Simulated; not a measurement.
Crystal: Al.

```xyz
1
Lattice="0.0000 2.0248 2.0248 2.0248 0.0000 2.0248 2.0248 2.0248 0.0000" Properties=species:S:1:pos:R:3 pbc="T T T"
Al    0.0000    0.0000    0.0000
```

```yaml
Program: an electronic-structure code
Task: relaxation of cell and atoms
Functional: RPBE
Dispersion: D3(BJ)
Potentials_or_basis: built-in PAW
Cutoff: "420 eV (not typed: the program's choice for these potentials)"
k_mesh: 11 × 11 × 11
Occupations: fermi-dirac, width 0.05 eV
Spin: no spin polarisation
```

At the start: volume 16.60 Å³/atom.

How do energy, volume and symmetry change on relaxing?

It ends after 8 steps and the volume is 13.50 Å³/atom (-18.7 %); space group Fm-3m (No. 225, to 0.05 Å).

Step by step:
```
step  energy change (eV)  largest force (eV/Å)  volume (Å³)
   1              0.0000                0.0000        16.60
   2             -0.2026                0.0000        14.29
   3             -0.2183                0.0000        13.21
   4             -0.2212                0.0000        13.53
   5             -0.2212                0.0000        13.51
   6             -0.2207                0.0000        13.51
   7             -0.2207                0.0000        13.50
   8             -0.2207                0.0000        13.50
```

Final structure:
```yaml
crystal:
  lattice:
    - [0.00000, 1.88984, 1.88984]
    - [1.88984, 0.00000, 1.88984]
    - [1.88984, 1.88984, 0.00000]
  atoms:
    - { symbol: Al, position: [0.00000, 0.00000, 0.00000] }
```

The cell as given is a measured one (16.60 Å³/atom); RPBE+D3(BJ) puts the equilibrium volume -18.7 % from it, thermal expansion not counted.

Caveat: the volume moved by over 15 %; the plane-wave basis is chosen anew once the cell has moved, so the energies of steps on either side of that aren't comparable; the volume moved by -19 % from the deposited cell, more than functionals usually miss; the PAW data sets come from PBE, with cores solved anew for the run's functional, which leaves a small shift of forces and pressure.

The RPBE+D3(BJ) cell relaxation behind this took 1.5 s of wall time on 2 threads of Intel Xeon 6975P-C (Granite Rapids), with a peak memory of 0.28 GiB. The command was `dft run input.yaml --threads 2 --pin off --max-ram 5632MiB --backend cpu --events-out ev --progress --plain --runs-dir out`. The host was shared, so the time is rough. The program was a development build.
